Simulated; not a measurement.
Space group P6_3mc (No. 186). a = 3.842 Å, b = 3.842 Å, c = 6.337 Å, α = 90.00°, β = 90.00°, γ = 120.00°
```json
{"atom": "Ga", "site": "2b", "symmetry": "3m.", "x": "0.6667", "y": "0.3333", "z": "0.5001"}
{"atom": "P", "site": "2b", "symmetry": "3m.", "x": "0.6667", "y": "0.3333", "z": "0.8739"}
```

Equation of state of this GaP structure (not necessarily the ground state), with shape and atoms relaxed at each volume where symmetry leaves them free. All numbers below come from DFT r2SCAN, scalar-relativistic, plane waves, PAW.

Plane waves to 500 eV, a k mesh through Γ of 12×12×4 on the computed 4-atom cell and Gaussian smearing (0.02 eV); no spin polarisation.

```csv
V (Å³/atom),E − E(largest V) (meV/atom),P (GPa),gap on mesh (eV)
19.033,4.58,6.21,1.70
19.641,-12.45,2.87,1.74
20.248,-17.77,0.02,1.74
20.856,-13.12,-2.40,1.65
21.463,0.00,-4.46,1.57
```

Q: Fit a third-order Birch–Murnaghan equation to E(V).

A: V0 = 20.25 Å³/atom, B0 = 87 GPa, B0' = 4.4.

This wurtzite form isn't the usual stable structure of the compound.

Wall times with 4 atoms in the input, where recorded: r2SCAN cell relaxation, 32 s on one thread of Intel Xeon 6975P-C (Granite Rapids); r2SCAN fixed-volume relaxation (4 runs), 53 to 80 s each on one thread of Arm Neoverse V1. Each time covers all that its run computed. The hosts were shared, so the times are rough. The program was a development build.
